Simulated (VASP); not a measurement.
SiO2 (Cristobalite):

```
CELL_PARAMETERS angstrom
4.98200 0.00000 0.00000
0.00000 4.98200 0.00000
0.00000 0.00000 6.96300
ATOMIC_POSITIONS crystal
Si 0.79897 0.20103 0.75000
Si 0.70103 0.70103 0.50000
Si 0.20103 0.79897 0.25000
Si 0.29897 0.29897 0.00000
O 0.10347 0.23989 0.82187
O 0.26011 0.60347 0.07187
O 0.89653 0.76011 0.32187
O 0.73989 0.39653 0.57187
O 0.60347 0.26011 0.92813
O 0.76011 0.89653 0.67813
O 0.39653 0.73989 0.42813
O 0.23989 0.10347 0.17813
```

* Program: VASP 6.6.1
* Task: relaxation of cell and atoms
* Functional: revPBE
* Potentials or basis: VASP PAW PBE potentials, release 64 (Si, O)
* Cutoff: 600 eV
* k mesh: 6 × 6 × 4
* Occupations: fermi-dirac, width 0.05 eV
* Spin: no spin polarisation

At the start: pressure 8.1 GPa; volume 14.40 Å³/atom.

Question: How do energy, volume and symmetry change on relaxing?

Answer: Over 40 steps the energy falls by 19.0 meV/atom and the volume is 15.79 Å³/atom (+9.6 %); space group P4_12_12 (No. 92, to 0.05 Å).

The path:
| step | energy change (eV) | largest force (eV/Å) | pressure (GPa) | volume (Å³) |
| --- | --- | --- | --- | --- |
| 1 | 0.0000 | 0.4793 | 8.06 | 172.82 |
| 2 | 0.1827 | 0.7871 | -8.81 | 191.58 |
| 3 | -0.1979 | 0.1541 | 0.09 | 180.34 |
| 4 | -0.1979 | 0.1471 | 0.25 | 180.19 |
| 5 | -0.1899 | 0.3790 | -0.22 | 180.93 |
| 6 | -0.2004 | 0.0649 | 0.07 | 180.43 |
| 7 | -0.2017 | 0.0585 | 0.05 | 180.63 |
| 8 | -0.2043 | 0.0530 | -0.02 | 181.26 |
| 9 | -0.2027 | 0.1704 | -0.18 | 182.50 |
| 10 | -0.2048 | 0.0918 | -0.08 | 181.66 |
| 11 | -0.2060 | 0.0714 | 0.04 | 181.75 |
| 12 | -0.2086 | 0.0772 | 0.37 | 182.00 |
| 13 | -0.2088 | 0.1636 | 1.02 | 182.52 |
| 14 | -0.2095 | 0.1216 | 0.71 | 182.27 |
| 15 | -0.2099 | 0.1155 | 0.70 | 182.34 |
| 16 | -0.2110 | 0.0981 | 0.68 | 182.55 |
| 17 | -0.2130 | 0.0663 | 0.64 | 182.96 |
| 18 | -0.2158 | 0.0523 | 0.55 | 183.78 |
| 19 | -0.2169 | 0.1889 | 0.38 | 185.44 |
| 20 | -0.2172 | 0.1386 | 0.44 | 184.89 |
| 21 | -0.2192 | 0.1013 | 0.17 | 185.60 |
| 22 | -0.2200 | 0.0793 | -0.02 | 186.16 |
| 23 | -0.2197 | 0.1109 | -0.43 | 187.29 |
| 24 | -0.2202 | 0.0719 | -0.10 | 186.50 |
| 25 | -0.2202 | 0.0705 | -0.19 | 186.70 |
| 26 | -0.2202 | 0.0710 | -0.15 | 186.61 |
| 27 | -0.2210 | 0.0631 | -0.12 | 186.75 |
| 28 | -0.2232 | 0.0648 | -0.04 | 187.19 |
| 29 | -0.2257 | 0.0822 | 0.11 | 188.08 |
| 30 | -0.2235 | 0.1355 | 0.34 | 189.85 |
| 31 | -0.2260 | 0.0936 | 0.19 | 188.56 |
| 32 | -0.2266 | 0.0671 | 0.05 | 189.13 |
| 33 | -0.2267 | 0.0324 | 0.09 | 188.94 |
| 34 | -0.2269 | 0.0269 | 0.00 | 189.10 |
| 35 | -0.2271 | 0.0233 | -0.20 | 189.46 |
| 36 | -0.2272 | 0.0203 | -0.19 | 189.48 |
| 37 | -0.2274 | 0.0121 | -0.15 | 189.55 |
| 38 | -0.2274 | 0.0139 | -0.08 | 189.67 |
| 39 | -0.2275 | 0.0064 | -0.12 | 189.61 |
| 40 | -0.2275 | 0.0056 | -0.04 | 189.50 |

Final structure:
```xyz
12
Lattice="5.1358 0.0000 0.0000 0.0000 5.1358 0.0000 0.0000 0.0000 7.1843" Properties=species:S:1:pos:R:3 pbc="T T T"
Si    4.0556    1.0802    5.3882
Si    3.6481    3.6481    3.5922
Si    1.0802    4.0556    1.7961
Si    1.4877    1.4877    0.0000
O     0.4344    1.2467    5.9652
O     1.3212    3.0023    0.5770
O     4.7015    3.8891    2.3731
O     3.8146    2.1336    4.1691
O     3.0023    1.3212    6.6073
O     3.8891    4.7015    4.8113
O     2.1336    3.8146    3.0152
O     1.2467    0.4344    1.2191
```

Caveat: the PAW data sets were made with another functional, which shifts forces and pressure a little.

The revPBE cell relaxation behind this (12 atoms in its input) needed 41 min (wall time) on one MPI rank of Intel Xeon 6975P-C (Granite Rapids). Launch command: `mpirun -np 1 vasp_std > vasp.out`. The host was shared with other jobs.
